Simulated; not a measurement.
Cu3Pd:

```
CELL_PARAMETERS angstrom
3.69000 0.00000 0.00000
0.00000 3.69000 0.00000
0.00000 0.00000 3.69000
ATOMIC_POSITIONS crystal
Pd 0.00000 0.00000 0.00000
Cu 0.50000 0.50000 0.00000
Cu 0.50000 0.00000 0.50000
Cu 0.00000 0.50000 0.50000
```

```yaml
Program: an electronic-structure code
Task: relaxation of cell and atoms
Functional: PBEsol
Dispersion: D3(BJ)
Potentials_or_basis: built-in PAW
Cutoff: "420 eV (not typed: the program's choice for these potentials)"
k_mesh: 7 × 7 × 7
Occupations: fermi-dirac, width 0.05 eV
Spin: no spin polarisation
```

At the start: volume 12.56 Å³/atom.

How do energy, volume and symmetry change on relaxing?

It ends after 7 steps and the volume is 11.72 Å³/atom (-6.7 %); space group Pm-3m (No. 221, to 0.05 Å).

The path:
```csv
step,energy change (eV),largest force (eV/Å),volume (Å³)
1,0.0000,0.0000,50.24
2,-0.1268,0.0000,47.59
3,-0.1338,0.0000,46.76
4,-0.1339,0.0000,46.87
5,-0.1312,0.0000,46.87
6,-0.1312,0.0000,46.88
7,-0.1313,0.0000,46.88
```

Final structure:
```cif
data_structure
_symmetry_space_group_name_H-M 'P 1'
_symmetry_Int_Tables_number 1
_cell_length_a 3.6059
_cell_length_b 3.6059
_cell_length_c 3.6059
_cell_angle_alpha 90.000
_cell_angle_beta 90.000
_cell_angle_gamma 90.000
_cell_volume 46.88
loop_
_atom_site_label
_atom_site_type_symbol
_atom_site_fract_x
_atom_site_fract_y
_atom_site_fract_z
_atom_site_occupancy
Pd1 Pd 0.00000 0.00000 0.00000 1
Cu1 Cu 0.50000 0.50000 0.00000 1
Cu2 Cu 0.50000 0.00000 0.50000 1
Cu3 Cu 0.00000 0.50000 0.50000 1
```

Caveat: the plane-wave basis is chosen anew once the cell has moved, so the energies of steps on either side of that aren't comparable; pairwise dispersion overbinds metals, which lowers pressure and volume; the PAW data sets come from PBE, with cores solved anew for the run's functional, which leaves a small shift of forces and pressure.

The PBEsol+D3(BJ) cell relaxation behind this (4 atoms in its input) took 11 s of wall time on 2 threads of AMD EPYC 7R13 (Zen 3), with a peak memory of 0.4 GiB. Launch command: `dft run input.yaml --threads 2 --pin off --max-ram 5632MiB --backend cpu --events-out ev --progress --plain --runs-dir out`. The host was shared with other jobs. The program was a development build.
